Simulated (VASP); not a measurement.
Crystal: CuCl2.

```
Cu Cl
1.0
     4.52065    0.00000    0.00000
     0.00000    4.52065    0.00000
     0.00000    0.00000    4.31771
Cu Cl
1 2
Direct
  0.00000 0.00000 0.00000
  0.00000 0.50000 0.00000
  0.50000 0.00000 0.00000
```

Measurements of this composition are mostly on another form, of space group No. 12.

```yaml
Program: VASP 6.6.1
Task: single point
Functional: PBEsol
Potentials_or_basis: VASP PAW PBE potentials, release 64 (Cu, Cl)
Cutoff: 520 eV
k_mesh: 6 × 6 × 6
Occupations: fermi-dirac, width 0.05 eV
Spin: no spin polarisation
```

On this cell: pressure -1.6 GPa; largest force under 0.003 eV/Å; band gap on the k mesh none (metal or under the smearing width).

The same run follows on a disturbed copy (atoms moved at random, drawn with an rms of 0.05 Å):

```
Cu Cl
1.0
     4.52065    0.00000    0.00000
     0.00000    4.52065    0.00000
     0.00000    0.00000    4.31771
Cu Cl
1 2
Direct
  0.99117 0.00023 0.01058
  0.00868 0.50005 0.00002
  0.50741 0.00761 0.00082
```

Task: What changes?

Result: The energy (extrapolated to zero smearing) moves by +5.2 meV/atom; pressure -1.4 GPa; largest force 0.531 eV/Å; band gap on the k mesh none (metal or under the smearing width).

Forces on the atoms (eV/Å):
```
Cu   0.455 -0.042  0.021
Cl   0.076  0.058 -0.010
Cl  -0.531 -0.016 -0.010
```

Stress tensor (GPa, compression positive):
```
-1.82 -0.02  0.04
-0.02 -2.45  0.00
 0.04  0.00  0.03
```

Caveats: the PAW data sets were made with another functional, which shifts forces and pressure a little; an odd number of electrons without spin polarisation forces a metal; a magnetic or distorted state may lie lower; the run has no spin polarisation; semilocal functionals often make such compounds metallic where correlation or magnetic order opens a gap, which also shifts bond lengths; this functional lacks dispersion, which binds the layers, so the pressure and a relaxed spacing across them are unreliable (some runs).

Timing: of two timed runs behind this (PBEsol single point; inputs of 3 atoms), the shorter took 28 s of wall time and the longer 65 s, on one MPI rank of Intel Xeon 6975P-C (Granite Rapids). Launch command: `mpirun -np 1 vasp_std > vasp.out`. The hosts were shared, so the times are rough.
